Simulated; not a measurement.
Something may be wrong with this calculation of NaMoO2.

The input input.yaml:

```yaml
crystal:
  lattice:
    - [1.13174278, 0.653412, 3.65352177]
    - [-1.13174278, 0.653412, 3.65352177]
    - [0.0, -1.306824, 3.65352177]
  atoms:
    - { symbol: Mo, position: [0.0, 0.0, 0.0] }
    - { symbol: Na, position: [0.5, 0.5, 0.5] }
    - { symbol: O, position: [0.73489605, 0.73489605, 0.73489605] }
    - { symbol: O, position: [0.26510395, 0.26510395, 0.26510395] }
hamiltonian:
  xc: pbe
  pseudopotentials: { kind: paw }
kpoints:
  mp_grid: { grid: [6, 6, 6] }
scf:
  occupations: { method: fermi_dirac, width: 0.05 }
  max_iter: 60
output:
  forces: true
  stress: true
  eigenvalues: true
```

Potentials or basis: built-in PAW.

Launch:

```sh
$ dft run input.yaml --threads 2 --pin off --max-ram 5632MiB --backend cpu --events-out ev --progress --plain --runs-dir out
```

Output:

```text
Warning: RAYON_NUM_THREADS=2 ignored (pool sized by the plan → 2); use --threads N
basis.fft_grid_basis auto: the FFT boxes are laid along the combinations [[1, 0, -1], [0, 1, -1], [0, 0, 1]] of the cell's own vectors, 2.263, 2.263 and 3.880 Å long. The dense box has 16×16×27 points. Along the cell's own vectors, as sized, it would have 27×27×27, 2.85 times as many. Of the 12 symmetry operations that the crystal satisfies within crystal.symmetry.tolerance (time reversal apart; of a slab, those that keep its plane) the dense box along the cell's own vectors carries 12, and the one as laid loses 8 of those. basis.fft_grid_basis: typed keeps the cell's own vectors: state it where this run's energies or levels are differenced outside the engine with another run's, or held beside a run that keeps those vectors.
Engine: dft, aarch64-unknown-linux-gnu
Pseudopotentials: kind: paw
Pseudopotential: Mo, paw, valence charge 14, recommended cutoff 420 eV (normal), Mo.paw
Pseudopotential: Na, paw, valence charge 9, recommended cutoff 420 eV (normal), Na.paw
Pseudopotential: O, paw, valence charge 6, recommended cutoff 420 eV (normal), O.paw
Functional definition: PBE
  parameter kappa = 0.804
  parameter beta = 0.06672455060314922
  exchange = pbe_x(kappa = kappa, mu = beta*pi^2/3)
  correlation = pbe_c(beta = beta)
Crystal: 4 atoms, lattice volume = 16.211 Å³
Basis set: ecut = 420 eV, 325 PW (Γ), FFT grids on a1−a3, a2−a3, a3, exchange–correlation on 32×32×54 points (8 copies of the dense FFT grid, shifted against one another)
Bands: 22, of which v1, the nominal top of the filled ones, is band 18 counted from 1 (17 counted from 0)
[... 32 lines left out ...]
  E_kinetic    = 1104.233479
  E_local      = -1227.214857  (includes V_loc(G=0)·N_el)
  E_nonlocal   = 411.291302
  E_hartree    = 518.959903
  E_xc         = -406.874816
  E_vxc        = -517.730594  (∫ρ·V_xc dr)
  E_paw        = -3811.746379  (= ΣΔE_a)
  E_vpaw       = -290.469570  (= ΣTr[D̂ρ^β])
  E_aug_tail   = 0.006106  (compensation charges beyond the density's cutoff)
  E_ewald      = -4106.857486
  E_smearing   = -0.004290  (= −TS)
  E_closure    = -0.000000  (closes the sum)
  Σ components = -7518.207038   (vs F -7518.207038, Δ=0.00e0)
--- Forces (eV/Å), atoms counted from 1 ---
  atom   1  Mo    -0.00000000    -0.00000000    -0.00000000
  atom   2  Na     0.00000000     0.00000000     0.00000000
  atom   3  O      0.00000000     0.00000000    45.20165283
  atom   4  O     -0.00000000    -0.00000000   -45.20165283
  max |Σ_I F_I| component: 1.85e-17 eV/Å
--- Stress (GPa, compression-positive) ---
     1714.216071       0.000000       0.000000
        0.000000    1714.216071      -0.000000
        0.000000       0.000000    1366.481070
  P = ⅓ Tr σ = 1598.3044 GPa (15983.044 kbar)
[... 6 lines left out ...]
```

Question: Diagnose the run.

Answer: The run converged. The input holds a flaw that was put in on purpose: a lattice far too small. The program doesn't stop on it, so the numbers can't be trusted though the run ends normally.

Timing: the run behind this (4 atoms in its input) needed 0.62 s on 2 threads of Arm Neoverse V2, with a peak memory of 0.27 GiB. The host was shared with other jobs. The program was a development build.
